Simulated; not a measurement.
**Band edges of BaZrO$_{3}$ (Pm-3m)**

```
CELL_PARAMETERS angstrom
4.20518 0.00000 0.00000
0.00000 4.20518 0.00000
0.00000 0.00000 4.20518
ATOMIC_POSITIONS crystal
Ba 0.00000 0.00000 0.00000
Zr 0.50000 0.50000 0.50000
O 0.00000 0.50000 0.50000
O 0.50000 0.00000 0.50000
O 0.50000 0.50000 0.00000
```

Conventional cell: a = 4.205 Å, b = 4.205 Å, c = 4.205 Å, α = 90.00°, β = 90.00°, γ = 90.00°. Around Ba (atom 1) lie 12 O at 2.97 Å. Around Zr (atom 2) lie 6 O at 2.10 Å. O (atom 3) is surrounded by 2 Zr at 2.10 Å.

Level of theory, where no other is named: r²SCAN, all-electron LAPW, scalar-relativistic. k mesh 4×4×4, fixed occupations, basis error target 1 meV/atom. The cell was relaxed by PAW under this functional.

Extrema are searched on a 8×8×8 mesh and refined by Newton steps; masses come from band slopes 0.005 Å⁻¹ away, 1/m* = (1/ħ²) d²E/dk², negative for holes (the finite step makes the lightest masses up to about 3 % heavy). k is in units of the reciprocal vectors.

Where are the band edges, and is the gap direct?

The valence maximum lies at R (-0.500, -0.500, -0.500) and the conduction minimum at Gamma (0.000, 0.000, 0.000), so the generalised Kohn-Sham gap of 3.721 eV is indirect; the least direct gap on the mesh is 3.949 eV. A further valence extremum at Gamma (0.000, 0.000, 0.000) lies 0.228 eV from the edge (1 equivalent point).

Several bands lie at or near the electron edge, or its surface isn't an ellipsoid. What are the masses by direction?

```tsv
direction	branch from the edge	its level at the point (eV from the edge)	m*/mₑ
100	1	0.000	2.78
100	2	0.000	0.364
100	3	0.000	0.364
110	1	0.000	0.713
110	2	0.000	0.587
110	3	0.000	0.364
111	1	0.000	0.572
111	2	0.000	0.488
111	3	0.000	0.488
11-2	1	0.000	0.879
11-2	2	0.000	0.432
11-2	3	0.000	0.417
```

Several bands lie at or near the hole edge, or its surface isn't an ellipsoid. What are the masses by direction?

```tsv
direction	branch from the edge	its level at the point (eV from the edge)	m*/mₑ
100	1	0.000	-18
100	2	0.000	-0.863
100	3	0.000	-0.863
010	1	0.000	-18
010	2	0.000	-0.863
010	3	0.000	-0.863
001	1	0.000	-18
001	2	0.000	-0.863
001	3	0.000	-0.863
110	1	0.000	-2.92
110	2	0.000	-1.15
110	3	0.000	-0.862
111	1	0.000	-2.28
111	2	0.000	-1.03
111	3	0.000	-1.03
11-2	1	0.000	-3.18
11-2	2	0.000	-1
11-2	3	0.000	-0.94
```

Along the Cartesian direction 001 the conduction slope is 0.01371 eV·Å one step out. What is it four steps out, and what does that say?

0.05479 eV·Å, 3.997 times the first; a parabola would give 4, so the band is nearly parabolic here.

What electronic dielectric constant and refractive index follow from the same bands (independent particles)?

ε∞ = (4.49, 4.49, 4.49), so n ≈ √ε∞ = 2.12 (mean over directions) well under the gap and the normal reflectivity is ((n − 1)/(n + 1))² = 0.129. Local fields, left out here, lower ε∞ by several per cent.

What gap does PAW give in the same cell?

3.726 eV, 5 meV from the LAPW value.

Caveats: no spin-orbit coupling on heavy atoms; semilocal gaps are low, and what follows the gap (onsets, screening, light masses) shifts with it; without spin-orbit coupling, bands that meet at the valence top are not the light and heavy holes of experiment; the frozen-core PAW files of the compared runs were fitted under PBE, their cores solved anew for this functional.

Time and hardware: 3 timed runs behind this (inputs of 5 atoms) took 4.4 to 94 s of wall time each, on 2 threads of Arm Neoverse V2. Of these: r2SCAN band structure, 94 s. Launch command: `dft run input.yaml --threads 2 --pin off --max-ram 6144MiB --backend cpu --events-out ev --progress --plain --runs-dir out`. The hosts were shared with other jobs. The program was a development build.
